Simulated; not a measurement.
GaN:

```
CELL_PARAMETERS angstrom
3.18000 0.00000 0.00000
-1.59000 2.75396 0.00000
0.00000 0.00000 5.16600
ATOMIC_POSITIONS crystal
Ga 0.66667 0.33333 0.50000
Ga 0.33333 0.66667 0.00000
N 0.66667 0.33333 0.87500
N 0.33333 0.66667 0.37500
```

Base run:

```yaml
Program: an electronic-structure code
Functional: r2SCAN
Potentials_or_basis: all-electron LAPW, scalar-relativistic
Cutoff: 395 eV (chosen from the basis error)
Basis_error_allowed: 0.002 eV/atom
k_mesh: 10 × 10 × 5
Occupations: fermi-dirac, width 0.05 eV
Spin: no spin polarisation
```

Its results: band gap on the k mesh 2.40 eV, direct; pressure 1.2 GPa; largest force 0.142 eV/Å.

Question: The run is repeated on the same cell with these changes: functional from r2SCAN to PBE. What comes out?

Answer: Band gap on the k mesh 1.98 eV, direct; pressure 7.2 GPa; largest force 0.136 eV/Å.

r2SCAN gives the wider gap, since meta-GGAs in the generalised Kohn-Sham scheme recover part of the derivative discontinuity.

Wall time of the runs with 4 atoms in the input: PBE band structure, 35 s; r2SCAN band structure, 39 s. They ran on 2 threads of Arm Neoverse V1. The times give a sense of scale, and aren't a controlled comparison. The hosts were shared, and the program was a development build.
